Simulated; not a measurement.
Crystal: BiAu.

```xyz
2
Lattice="2.2232 -2.2010 0.0000 2.2232 2.2010 0.0000 -0.1657 0.0000 5.7036" Properties=species:S:1:pos:R:3 pbc="T T T"
Bi   -0.0828    0.0000    2.8518
Au    0.0000    0.0000    0.0000
```

The cell comes from a database or a generator and needn't be the stable form of this composition.

Base run:

* Program: an electronic-structure code
* Functional: LDA
* Potentials or basis: all-electron LAPW, scalar-relativistic
* Cutoff: 255 eV (chosen from the basis error)
* Basis error allowed: 0.001 eV/atom
* k mesh: 9 × 9 × 5
* Occupations: fermi-dirac, width 0.05 eV
* Spin: no spin polarisation

Its results: pressure -5.6 GPa.

After a change of settings the same cell gave: pressure 0.1 GPa. Which change was it?
A. functional from LDA to PBE
B. functional from LDA to revPBE
C. functional from LDA to PBEsol
D. functional from LDA to RPBE

A.

PBE binds less tightly than LDA, so the same cell stands under more pressure.

Time and hardware: 6 timed runs behind this (inputs of 2 atoms) needed 71 to 73 s of wall time each (median 71 s), on one thread of Arm Neoverse V1. The hosts were shared, so the times are rough. The program was a development build.
